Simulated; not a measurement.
Relaxation of Ga7NiP8

These are results of DFT PBE, scalar-relativistic, plane waves, PAW, not measurements. (420 eV cutoff, 3×3×3 k-mesh, Gaussian smearing of 0.01 eV, collinear spin)

What was changed: Ni on a Ga site (Wyckoff letter b), charge -1, atoms relaxed at the host's cell.

In a supercell of 16 atoms the defect feels its periodic images, and the cell reads as a metal on the mesh, so a level in the gap can't be told from a carrier in the bands.

Command:

```bash
dft run input.yaml --threads 4 --pin off --max-ram 8192MiB --backend cpu --events-out ev --progress --plain --runs-dir out
```

Input:

```yaml
crystal:
  lattice:
    - [0.0, 0.0, -6.3938254072]
    - [3.8810974672, -6.7222580023, 0.0]
    - [-7.7621949344, 0.0, 0.0]
  atoms:
    - { symbol: Ni, position: [0.5054827347, 0.3333333333, 0.1666666667], spin: 2.0 }
    - { symbol: Ga, position: [0.5011672847, 0.8342990971, 0.1685981941] }
    - { symbol: Ga, position: [0.5011672847, 0.3314018059, 0.6657009029] }
    - { symbol: Ga, position: [0.5011672847, 0.8342990971, 0.6657009029] }
    - { symbol: Ga, position: [-0.0008505122, 0.1694832574, 0.3305167426] }
    - { symbol: Ga, position: [-0.0008505122, 0.6610334852, 0.3305167426] }
    - { symbol: Ga, position: [-0.0008505122, 0.1694832574, 0.8389665148] }
    - { symbol: Ga, position: [0.0003912477, 0.6666666667, 0.8333333333] }
    - { symbol: P, position: [0.151145605, 0.3333333333, 0.1666666667] }
    - { symbol: P, position: [0.1237065248, 0.8337959758, 0.1675919515] }
    - { symbol: P, position: [0.1237065248, 0.3324080485, 0.6662040242] }
    - { symbol: P, position: [0.1237065248, 0.8337959758, 0.6662040242] }
    - { symbol: P, position: [0.6181340945, 0.1759256815, 0.3240743185] }
    - { symbol: P, position: [0.6181340945, 0.648148637, 0.3240743185] }
    - { symbol: P, position: [0.6181340945, 0.1759256815, 0.851851363] }
    - { symbol: P, position: [0.6245082374, 0.6666666667, 0.8333333333] }
  host:
    lattice:
      - [3.8810974672, 0.0, 0.0]
      - [-1.9405487336, 3.3611290012, 0.0]
      - [0.0, 0.0, 6.3938254072]
    atoms:
      - { symbol: Ga, position: [0.6666666667, 0.3333333333, 0.4999503395] }
      - { symbol: Ga, position: [0.3333333333, 0.6666666667, -4.96605e-05] }
      - { symbol: P, position: [0.6666666667, 0.3333333333, 0.8740496605] }
      - { symbol: P, position: [0.3333333333, 0.6666666667, 0.3740496605] }
total_charge: -1
basis:
  ecutwfc: 420
  xc_grid: 2
kpoints:
  mp_grid: { grid: [3, 3, 3], shift: [0.0, 0.0, 0.0] }
hamiltonian:
  xc: pbe
scf:
  occupations: { method: gaussian, width: 0.01 }
output:
  forces: true
  stress: false
  eigenvalues: true
  populations: true
  charged_corrections:
    defect_position: [0.50004966, 0.33333333, 0.16666667]
    epsilon: [[12.175, 0.0, 0.0], [0.0, 12.175, 0.0], [0.0, 0.0, 12.9624]]
magnetization:
  spin_polarized: true
relax:
  adjacent_minimum: "off"
  f_tol: 0.025
  max_steps: 45
```

F is the free energy.

Steps:

| step | F − F(1) (eV) | largest force component (eV/Å) |
| --- | --- | --- |
| 1 | 0.0000 | 0.400 |
| 2 | -0.0589 | 0.157 |
| 3 | -0.0630 | 0.065 |
| 4 | -0.0633 | 0.009 |
| 5 | -0.0633 | 0.009 |

Relaxed structure:

```cif
data_structure
_symmetry_space_group_name_H-M 'P 1'
_symmetry_Int_Tables_number 1
_cell_length_a 6.3938
_cell_length_b 7.7622
_cell_length_c 7.7622
_cell_angle_alpha 120.000
_cell_angle_beta 90.000
_cell_angle_gamma 90.000
_cell_volume 333.63
loop_
_atom_site_label
_atom_site_type_symbol
_atom_site_fract_x
_atom_site_fract_y
_atom_site_fract_z
_atom_site_occupancy
Ni1 Ni 0.49247 0.33333 0.16667 1
Ga1 Ga 0.50697 0.83652 0.17303 1
Ga2 Ga 0.50697 0.32697 0.66348 1
Ga3 Ga 0.50697 0.83652 0.66348 1
Ga4 Ga 0.99506 0.17037 0.32963 1
Ga5 Ga 0.99506 0.65926 0.32963 1
Ga6 Ga 0.99506 0.17037 0.84074 1
Ga7 Ga 0.00401 0.66667 0.83333 1
P1 P 0.14398 0.33333 0.16667 1
P2 P 0.12676 0.83470 0.16940 1
P3 P 0.12676 0.33060 0.66530 1
P4 P 0.12676 0.83470 0.66530 1
P5 P 0.61828 0.17878 0.32122 1
P6 P 0.61828 0.64245 0.32122 1
P7 P 0.61828 0.17878 0.85755 1
P8 P 0.62634 0.66667 0.83333 1
```

Symmetry: P3m1, No. 156, trigonal system. The conventional cell has a = 7.762 Å, b = 7.762 Å, c = 6.394 Å, α = 90.00°, β = 90.00°, γ = 120.00°. Around Ni (site symmetry 3m) lie 4 P at 2.23 Å. Ga (site symmetry m) is surrounded by 4 P at 2.41 to 2.43 Å. Ga (site symmetry m) has 4 P at 2.39 to 2.41 Å as nearest neighbours. Around Ga (site symmetry 3m) lie 4 P at 2.39 to 2.41 Å. P (site symmetry 3m) is surrounded by 1 Ni at 2.23 Å and 3 Ga at 2.39 Å. Around P (site symmetry m) lie 4 Ga at 2.39 to 2.43 Å. P (site symmetry m) has 1 Ni at 2.23 Å and 3 Ga at 2.41 Å as nearest neighbours. P (site symmetry 3m) has 4 Ga at 2.41 Å as nearest neighbours.

The run converged. Time: 93 s on 4 threads of Arm Neoverse V1, with other jobs on the host, peak memory 1.1 GiB.

The relaxation kept the symmetry at the defect while a level is partly filled, so a distortion that splits the level (Jahn–Teller) was held off and may lie lower. The cell is also small for a charged defect.